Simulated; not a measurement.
Crystal: CoCl2.

```
Co Cl
1.0
     3.54001    0.00000    0.00000
    -1.77001    3.06574    0.00000
     0.00000    0.00000    5.97251
Co Cl
1 2
Direct
  0.00000 0.00000 0.00000
  0.33333 0.66667 0.22174
  0.66667 0.33333 0.77826
```

The cell comes from a database or a generator and needn't be the stable form of this composition.

Base run:

* Program: an electronic-structure code
* Functional: r2SCAN
* Potentials or basis: built-in PAW
* Cutoff: 500 eV (not typed: the program's choice for these potentials)
* k mesh: 9 × 9 × 5
* Occupations: fermi-dirac, width 0.05 eV
* Spin: collinear spin, ferromagnetic start
* Starting moments: [2.0, 0.0, 0.0] μB
* Hubbard terms: Co d U = 8 eV

Its results: band gap on the k mesh 5.66 eV, direct; pressure 4.1 GPa; net moment 3.00 μB per cell; site moments Co +2.78; Cl +0.05 μB; largest force 0.491 eV/Å.

Task: The run is repeated on the same cell with these changes: hubbard terms from Co d U = 8 eV to Co d U = 1 eV. What comes out?

Result: Band gap on the k mesh 2.41 eV, indirect (least direct gap 2.49 eV); pressure 0.7 GPa; net moment 3.00 μB per cell; site moments Co +2.63; Cl +0.13 μB; largest force 0.056 eV/Å.

Caveats: the magnetic or orbital state may not be the lowest; odd divisions of the mesh miss points on the zone boundary, where band edges often lie, so the gap on the mesh can be too wide; a cell with one magnetic atom can't hold antiferromagnetic order, which such compounds often take; the PAW data sets come from PBE, with cores solved anew for the run's functional, which leaves a small shift of forces and pressure; the density of states is complete only up to the lowest level of the last band computed.

A k mesh can miss the band edges.

Run times: of two timed runs behind this (inputs of 3 atoms), the shorter took 1.8 min of wall time and the longer 1.9 min, on 2 threads of Arm Neoverse V1. Launch command: `dft run input.yaml --threads 2 --pin off --max-ram 5632MiB --backend cpu --events-out ev --progress --plain --runs-dir out`. The hosts were shared, so the times are rough. The program was a development build.
